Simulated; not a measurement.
Runs of the program on ZrTiN2. The structure is tetragonal, space group P4/mmm (No. 123). Conventional cell: a = 3.159 Å, b = 3.159 Å, c = 4.460 Å, α = 90.00°, β = 90.00°, γ = 90.00°. Zr (site symmetry 4/mmm) is surrounded by 6 N at 2.23 Å. Ti (site symmetry 4/mmm) is surrounded by 6 N at 2.23 Å. N (site symmetry 4/mmm) has 2 Ti at 2.23 Å and 4 Zr at 2.23 Å as nearest neighbours. N (site symmetry 4/mmm) has 2 Zr at 2.23 Å and 4 Ti at 2.23 Å as nearest neighbours. The cell comes from a database or a generator and needn't be the stable form of this composition.

```tsv
screening (1/Å)	gap on the mesh (eV)	pressure (GPa)
0.15	none	-8.7
0.2	none	(a)
0.3	none	(b)
0.1	none	-8.8
0.4	none	-7.4
```

Alike in all rows: task single point; level HSE06 form with a typed share of exact exchange; potentials or basis built-in PAW; no spin polarisation; cell as given; k mesh 4 × 4 × 3; cutoff (eV) 420; smearing fermi-dirac 0.05 eV; the mesh is coarse, so values aren't converged.

Problem. Estimate the missing entries.

Solution. (a) -8.5; (b) -7.9.

Caveats: all runs use coarse meshes; the PAW data sets come from PBE, with cores solved anew for the run's functional, which leaves a small shift of forces and pressure; the thresholds are loose for stress.

A k mesh can miss the band edges, and the runs leave out spin-orbit coupling on Zr.

A gap of «none» marks a metal or a gap under the smearing width.

Run times: 5 timed runs behind this (inputs of 4 atoms) took 16 to 20 s of wall time each (median 16 s), on 2 threads of Intel Xeon Platinum 8259CL (Skylake/Cascade Lake). Launch command: `dft run input.yaml --threads 2 --pin off --max-ram 5632MiB --backend cpu --events-out ev --progress --plain --runs-dir out`. The hosts were shared with other jobs. The program was a development build.
